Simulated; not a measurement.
Method: DFT PBE+D3(BJ), scalar-relativistic, plane waves, PAW. All cells share a 420 eV cutoff and Γ-centred k meshes spaced at most about 0.3 Å⁻¹ (2π included). No spin polarisation.

Temperature and zero-point effects are left out.

Compare these two cells of SiS₂, each relaxed at this level.

A.

```
CELL_PARAMETERS angstrom
-2.73000 4.73411 2.76495
2.73000 -4.73411 2.76495
2.73000 4.73411 -2.76495
ATOMIC_POSITIONS crystal
Si 0.75000 0.75000 0.00000
Si 0.25000 0.25000 0.00000
S 0.87989 0.78454 0.66443
S 0.12011 0.21546 0.33557
S 0.62011 0.28454 0.90465
S 0.37989 0.71546 0.09535
```

B.

```
CELL_PARAMETERS angstrom
6.16903 0.00000 0.00000
0.00000 7.70782 0.00000
-1.42101 0.00000 5.64940
ATOMIC_POSITIONS crystal
Si 0.12474 0.36477 0.62160
Si 0.87526 0.86477 0.87840
Si 0.87526 0.63523 0.37840
Si 0.12474 0.13523 0.12160
S 0.22989 0.60979 0.51058
S 0.77011 0.10979 0.98942
S 0.77011 0.39021 0.48942
S 0.22989 0.89021 0.01058
S 0.25678 0.13665 0.49790
S 0.74322 0.63665 0.00210
S 0.74322 0.86335 0.50210
S 0.25678 0.36335 0.99790
```

**Question.** Which would you expect to be lower, and how large is the difference?

**Answer.** B is lower, by 10 meV/atom. A has space group Ibam (No. 72), 23.8 Å³/atom and a gap of 2.65 eV on its mesh; B has space group P2_1/c (No. 14), 22.4 Å³/atom and a gap of 2.97 eV. Counting S atoms around Si (those within 1.25 times the shortest such distance or 1.15 times the sum of covalent radii), A and B both have Si 4. Origin: A and B, each reached from a Materials Project cell. The higher one, A, is the form on record in the Crystallography Open Database, so temperature, pressure or the functional's error must bridge the margin.

Kohn–Sham gaps at this level usually fall short of measured ones.
